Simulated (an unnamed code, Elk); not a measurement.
**Core levels of TiSe2**

```yaml
crystal:
  lattice:
    - [3.53600, 0.00000, 0.00000]
    - [-1.76800, 3.06227, 0.00000]
    - [0.00000, 0.00000, 6.00400]
  atoms:
    - { symbol: Ti, position: [0.00000, 0.00000, 0.00000] }
    - { symbol: Se, position: [0.33333, 0.66667, 0.25520] }
    - { symbol: Se, position: [0.66667, 0.33333, 0.74480] }
```

Atoms are numbered in the order listed.

The cell is COD entry 1548816, which may be a prediction rather than a measurement; nothing was relaxed.

Computed with DFT, PBE, all-electron APW+lo, Dirac cores, scalar-relativistic bands (Elk 11.2.3 with local patches).

Settings: a Γ-centred 9×9×5 k mesh, Fermi–Dirac smearing of 0.0544 eV, R·Kmax = 8 on the mean sphere radius, lmax = 10, no spin polarisation; the unnamed code's LAPW agrees with Elk's plain run of this crystal in finding no gap (where the two part, Elk's levels and gaps are left out).

Levels are Kohn–Sham eigenvalues in eV below the Fermi level. Cores are solved by the Dirac equation on point nuclei, without Breit or QED terms; the bands are scalar-relativistic. These are initial-state values: measured binding energies are usually larger (except deep s levels of the heaviest atoms), while splittings and shifts carry over better.

Se2 (sphere radius 2.22 bohr, 31.99 e inside): 1s 12495.2, 2s 1600.64, 2p1/2 1435.30, 2p3/2 1393.54, 3s 207.60, 3p1/2 151.07, 3p3/2 145.19

Problem. List the core levels of Ti1.

Solution. 1s 4863.1, 2s 532.09, 2p1/2 443.25, 2p3/2 437.48.

Problem. What are the spin–orbit splittings of the core shells of Ti1?

Solution. 2p 5.8 eV.

Shifts from these values (positive: deeper below the Fermi level) under changes of the run:

| change | Ti1 1s (eV) | Ti1 2p3/2 (eV) | Se2 1s (eV) | Se2 3p3/2 (eV) |
| --- | --- | --- | --- | --- |
| volume scaled by 0.96 | -0.17 | -0.17 | +0.02 | +0.04 |
| volume scaled by 0.99 | -0.04 | -0.04 | +0.01 | +0.01 |
| volume scaled by 1.02 | +0.08 | +0.08 | -0.01 | -0.02 |
| volume scaled by 1.06 | +0.22 | +0.22 | -0.04 | -0.06 |
| volume scaled by 0.94 | -0.27 | -0.26 | +0.04 | +0.06 |
| volume scaled by 0.98 | -0.08 | -0.08 | +0.01 | +0.02 |
| volume scaled by 1.01 | +0.04 | +0.04 | -0.01 | -0.01 |
| volume scaled by 1.04 | +0.15 | +0.15 | -0.03 | -0.04 |

Wall time with 3 atoms in the input: unnamed code, 90 s, on one thread of Intel Xeon 6975P-C (Granite Rapids) or Intel Xeon Platinum 8375C (Ice Lake), where recorded. Some hosts were shared, and the unnamed code was a development build.
